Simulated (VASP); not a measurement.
Wanted: the native input for a VASP 6.6.1 run.

| Quantity | Value |
| --- | --- |
| Task | relaxation of cell and atoms |
| Functional | PBE |
| Dispersion | D3(BJ) |
| Potentials or basis | VASP PAW PBE potentials, release 64 (Fe, Si) |
| Cutoff | 600 eV |
| k mesh | 14 × 14 × 8 |
| Occupations | methfessel-paxton, width 0.1 eV |
| Spin | no spin polarisation |
| Further INCAR settings | ALGO = Normal; EDIFF = 1e-07; IBRION = 2; EDIFFG = -0.005; NSW = 90; ISIF = 3 |

The structure of FeSi2 (Linzhiite) lies in POSCAR:

```
FeSi2                                   
1.0
    2.6708331887      0.0000000000     -0.0000000000
    0.0000000000      2.6708331887      0.0000000000
    0.0000000000      0.0000000000      5.1009098067
  Fe              Si            
     1     2
Direct
     0.0000000000000000    0.0000000000000000    0.0000000000000000
     0.5000000000000000    0.5000000000000000    0.2734735446865891
     0.5000000000000000    0.5000000000000000    0.7265264553134106
```

One way to write it, as run:

INCAR

```
SYSTEM = FeSi2
PREC = Accurate ; ENCUT = 600
EDIFF = 1E-7 ; ISMEAR = 1
SIGMA = 0.1 ; LREAL = .False.
LASPH = .True. ; NELM = 80
ALGO = Normal ; ISIF = 3
LWAVE = .False. ; LCHARG = .False.
GGA = PE ; IVDW = 12
IBRION = 2 ; NSW = 90
EDIFFG = -0.005
```

KPOINTS

```
Automatic mesh
0
Gamma
  14 14 8
  0 0 0
```

Potentials or basis: VASP PAW PBE potentials, release 64 (Fe, Si).

Command:

```console
$ cat potpaw_PBE.64/Fe/POTCAR potpaw_PBE.64/Si/POTCAR > POTCAR
$ mpirun -np 1 vasp_std > vasp.out
```

It gave:

- Pressure after relaxing: 0.0 GPa
- Band gap on the k mesh: none (metal or under the smearing width)
- Dispersion energy per atom: -0.451 eV

Caveat: the relaxation stopped at its first step, so nothing moved; pairwise dispersion overbinds metals, which lowers pressure and volume.

Run time: 42 s on 1 thread of Intel(R) Xeon(R) Platinum 8488C (Sapphire Rapids) (shared host), peak memory 0.25 GiB.
